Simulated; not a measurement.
# AgI (Iodargyrite) under changes of volume

One of the cells (34.302 Å³/atom); the others are scaled copies at fixed shape and fractional positions:

```
I Ag
1.0
     4.59000    0.00000    0.00000
    -2.29500    3.97506    0.00000
     0.00000    0.00000    7.52000
I Ag
2 2
Direct
  0.33333 0.66667 0.50000
  0.66667 0.33333 0.00000
  0.33333 0.66667 0.13000
  0.66667 0.33333 0.63000
```

- Program: an electronic-structure code
- Functional: LDA
- Potentials or basis: built-in PAW
- Cutoff: 420 eV (not typed: the program's choice for these potentials)
- k mesh: 7 × 7 × 4
- Occupations: fermi-dirac, width 0.05 eV
- Spin: no spin polarisation

```tsv
volume (Å³/atom)	energy over the lowest point (meV/atom)	pressure (GPa)	largest force (eV/Å)
32.243	0.00	-0.3	0.099
32.929	3.13	-1.1	0.091
33.616	9.40	-1.8	0.084
34.302	18.41	-2.4	0.077
34.988	29.81	-2.9	0.070
35.674	43.29	-3.4	0.064
36.360	?	?	?
```

What does the run at 36.360 Å³/atom give?

Energy over the lowest point 58.57 meV/atom; pressure -3.8 GPa; largest force 0.059 eV/Å.

Worked out: A Birch-Murnaghan fit of order 3 (a polynomial in V^(-2/3)) to the other rows has its minimum at 31.98 Å³/atom, just outside them, with B0 = V·E''(V) = 41 GPa and B' = 5.3 at fixed shape and positions, which overstates the stiffness. It gives 58.59 meV/atom at 36.360 Å³/atom, against the run's 58.57, and -dE/dV = -3.8 GPa, against -3.8.

Energies are extrapolated to zero smearing.

Caveats: the PAW data sets come from PBE, with cores solved anew for the run's functional, which leaves a small shift of forces and pressure.

Run times: 7 timed runs behind this (LDA single point; inputs of 4 atoms) took 5.7 to 10 s of wall time each (median 6.5 s), on 2 threads of Intel Xeon at 2.7 GHz. Launch command: `dft run input.yaml --threads 2 --pin off --max-ram 5632MiB --backend cpu --events-out ev --progress --plain --runs-dir out`. The hosts were shared, and the program was a development build.
